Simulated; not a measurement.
**MgTi4P6O24: a ladder of calculations**

Cell of run 1: a computed structure from the Materials Project (it need not be an observed phase), taken as it stands.

Space group R-3:H (No. 148); a = 8.6552, c = 20.9260 Å, γ = 120.00°.

| site | Wyckoff | site symmetry | x | y | z |
| --- | --- | --- | --- | --- | --- |
| Mg | 3b | -3. | 0.0000 | 0.0000 | 0.5000 |
| Ti2 | 6c | 3. | 0.0000 | 0.0000 | 0.6468 |
| Ti3 | 6c | 3. | 0.0000 | 0.0000 | 0.1333 |
| P | 18f | 1 | 0.0490 | 0.6756 | 0.4204 |
| O12 | 18f | 1 | 0.8173 | 0.0100 | 0.6919 |
| O15 | 18f | 1 | 0.4753 | 0.1562 | 0.5212 |
| O24 | 18f | 1 | 0.9728 | 0.1562 | 0.5766 |
| O27 | 18f | 1 | 0.6450 | 0.1362 | 0.4171 |

One atom of each set is listed; the run and its k-mesh use a cell of 35 atoms with edges of 8.58, 8.58, 8.58 Å.

All runs are DFT with the program (plane waves and PAW, scalar-relativistic unless spin–orbit coupling is named, Γ-centred meshes, Fermi–Dirac smearing where given) in this cell.

Run 1: PBE, atoms as given; 420 eV, 3×3×3 k-points, smearing 0.02 eV.
Run 2: r2SCAN, atoms as given; 500 eV, 3×3×3 k-points, smearing 0.02 eV.
Run 3: PBE, gradients read without the response of the cores, atoms as given; 420 eV, 3×3×3 k-points, smearing 0.02 eV.

(1) What does each run give, and what moves the gradients most?

## Answers

(1) 

```json
{"run": "1", "O12 V_zz (η)": "9.78 (0.07)", "O15 V_zz (η)": "9.96 (0.08)", "O27 V_zz (η)": "9.40 (0.16)"}
{"run": "2", "O12 V_zz (η)": "10.03 (0.07)", "O15 V_zz (η)": "10.14 (0.08)", "O27 V_zz (η)": "9.66 (0.16)"}
{"run": "3", "O12 V_zz (η)": "10.09 (0.07)", "O15 V_zz (η)": "10.29 (0.08)", "O27 V_zz (η)": "9.71 (0.16)"}
```

V_zz in 10²¹ V/m²; 3 of the 8 sets of like atoms are followed. Against run 1, the gradient tensors on these sites move by at most 0.26 in run 2 (O27), 0.32 in run 3 (O15). Taken one at a time, the response of the cores moves the tensors on these sites by up to 0.32 (largest principal value of the change, on O15), the functional (r2SCAN with its higher cutoff) by 0.26 (O27).

In runs 1, 2, 3 the atoms aren't at the calculated equilibrium (largest force 0.27, 0.36, 0.27 eV/Å).

Cost: 3 timed runs behind this (inputs of 35 atoms) took 29 to 60 s of wall time each, on one thread of Intel Xeon 6975P-C (Granite Rapids). Launch command: `dft run input.yaml --threads 1 --pin off --max-ram 2560MiB --backend cpu --events-out ev --progress --plain --runs-dir out`. The hosts were shared, so the times are rough. The program was a development build.
